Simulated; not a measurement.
Runs of the program on Sb. The structure is cubic, space group Im-3m (No. 229). The conventional cell has a = 3.743 Å, b = 3.743 Å, c = 3.743 Å, α = 90.00°, β = 90.00°, γ = 90.00°. Sb (site symmetry m-3m) has 8 Sb at 3.24 Å as nearest neighbours. This isn't the form of Sb at room conditions, which is rhombohedral.

| task | level | potentials or basis | k mesh | cutoff (eV) | smearing | phonon path | basis error allowed | mesh quality | gap on the mesh (eV) | pressure (GPa) | V0 of scaled cells (Å³/atom) | B0 (GPa) |
| --- | --- | --- | --- | --- | --- | --- | --- | --- | --- | --- | --- | --- |
| equation of state | LDA | all-electron LAPW, scalar-relativistic | 10 × 10 × 10 | - | fermi-dirac 0.05 eV | - | 0.001 eV/atom | not flagged | - | - | 25.75 | 70 |
| single point | PBEsol | all-electron LAPW, scalar-relativistic | 6 × 6 × 6 | 172 | fermi-dirac 0.03 eV | - | 0.001 eV/atom | coarse | none | (b) | - | - |
| elastic constants | PBEsol | all-electron LAPW, scalar-relativistic | 8 × 8 × 8 | 187 | fermi-dirac 0.05 eV | - | 0.001 eV/atom | coarse | none | -1.0 | - | - |
| equation of state | r2SCAN | all-electron LAPW, scalar-relativistic | 10 × 10 × 10 | - | fermi-dirac 0.05 eV | - | 0.001 eV/atom | not flagged | - | - | 27.22 | (a) |
| density of states | PBEsol | all-electron PAW datasets made for the crystal | 10 × 10 × 10 | 160 | fermi-dirac 0.05 eV | - | - | not flagged | none | 0.0 | - | - |

Alike in all rows: no spin polarisation; cell as given.

Task: Estimate the missing entries.

Result: (a) 61; (b) 0.4.

Caveats: some runs use coarse meshes; the k mesh is thin for a metal, which can move the energy by tens of meV per atom (some runs); a metal's response needs a denser mesh (some runs); the elastic tensor has a negative eigenvalue, so either the cell is unstable as it stands or the mesh is too thin (some runs); the program warned that the printed levels may be off, so bands, gaps and densities of states are rough (some runs).

A k mesh can miss the band edges, and the runs leave out spin-orbit coupling on Sb.

A gap of «none» marks a metal or a gap under the smearing width.

The runs don't all hold the same shells in valence.

Run times: 5 timed runs behind this took 0.65 to 12 s of wall time each (median 8.1 s), on one thread of AMD EPYC 9R45 (Zen 5). Among them: PBEsol single point, 0.65 s; PBEsol elastic-constant run, 8.1 s; LDA equation of state, 8.5 s; r2SCAN equation of state, 12 s. The times give a sense of scale, and aren't a controlled comparison. The hosts were shared, and the program was a development build.
